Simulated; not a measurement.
Runs of the program on YCl. Symmetry: R-3m, No. 166, trigonal system. Conventional cell: a = 3.752 Å, b = 3.752 Å, c = 27.525 Å, α = 90.00°, β = 90.00°, γ = 120.00°. Y (site symmetry 3m) is surrounded by 3 Cl at 2.75 Å. Around Cl (site symmetry 3m) lie 3 Y at 2.75 Å.

```csv
task,level,potentials or basis,k mesh,cutoff (eV),points for each segment of the path,gap on the mesh (eV),pressure (GPa),largest force (eV/Å)
single point,PBEsol,built-in PAW earlier set,8 × 8 × 8,660,-,none,-0.6,0.15
single point,PBE0,built-in PAW,6 × 6 × 6,420,-,none,-,0.27
band structure,HSE06,built-in PAW,6 × 6 × 6,420,4,none,-,0.22
band structure,LDA,built-in PAW,8 × 8 × 8,420,14,none,(a),0.22
```

Alike in all rows: no spin polarisation; cell as given; smearing fermi-dirac 0.05 eV.

Question: Estimate the missing entries.

Answer: (a) -2.5.

Caveats: the PAW data sets come from PBE, with cores solved anew for the run's functional, which leaves a small shift of forces and pressure.

A k mesh can miss the band edges, and the runs leave out spin-orbit coupling on Y.

A gap of «none» marks a metal or a gap under the smearing width.

Not every run made on this cell is shown here.

Run times: 4 timed runs behind this (inputs of 4 atoms) needed 16 s to 2.7 min of wall time each, on 2 threads of various AMD EPYC, Arm Neoverse and Intel Xeon processors, plus one NVIDIA H100 GPU for 2 of the runs. The hosts were shared with other jobs. The program was a development build.
